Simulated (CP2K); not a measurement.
**Ga2O3: single point with PBE**

Ga2O3:

```xyz
10
Lattice="5.3221 0.0000 0.0000 2.9898 4.4029 0.0000 2.9898 1.5837 4.1082" Properties=species:S:1:pos:R:3 pbc="T T T"
Ga    4.1558    2.3296    1.7827
Ga    1.6415    1.0865    0.5381
Ga    7.3115    3.9028    2.4928
Ga    9.4779    5.1582    3.5512
O     6.6236    4.5391    1.0672
O     5.8766    3.8220    3.6940
O     7.4679    1.7798    2.3635
O     4.8854    1.2193    3.1306
O     5.3470    1.9182    0.1207
O     3.7211    4.1778    1.8002
```

The cell isn't the ideal one: all atoms moved at random.

```
Program             : CP2K 2026.2
Task                : single point
Functional          : PBE
Potentials or basis : POTENTIAL_UZH Ga GTH-PBE-q13, O GTH-PBE-q6; DZVP-MOLOPT-PBE-GTH basis
Density cutoff      : 8163 eV
k mesh              : 5 × 5 × 5
Occupations         : fermi-dirac, width 0.05 eV
Spin                : no spin polarisation
```

```
Pressure               : 24.4 GPa
Largest force          : 6.912 eV/Å
Band gap on the k mesh : 1.75 eV, direct
Mulliken charges       : Ga +1.07, +1.08, +1.01, +1.04; O -0.66, -0.74, -0.76, -0.62, -0.72, -0.69 e
```

Forces in eV/Å, atoms in the order of the input:
```
Ga  -0.364 -1.071 -2.473
Ga   1.378 -1.375  1.445
Ga  -1.082 -3.315  3.206
Ga   5.590 -1.268  1.603
O   -2.651  0.791 -3.637
O   -2.732  0.347  1.468
O    1.325  2.828 -2.132
O   -4.892  4.880  0.167
O    0.948  0.879  1.645
O    2.528 -2.665 -1.299
```

Stress tensor (GPa, compression positive):
```
30.23 -6.73  7.28
-6.73 21.14 -3.83
 7.28 -3.83 21.76
```

Levels at points of the mesh, in eV from the valence-band top:
```tsv
k point	band 42	band 43	band 44	band 45	band 46	band 47
(0.00, 0.00, 0.00)	-0.44	-0.21	0.00	1.75	5.28	6.09
```

It took 2 min on 2 MPI ranks on Arm Neoverse V2, on a shared host.

Caveat: Mulliken charges move with the basis; the basis of atomic orbitals isn't converged, which shifts pressures, moduli and gaps; forces of over 1 eV/Å show positions far from the minimum, so gaps and moduli don't describe the material at rest.
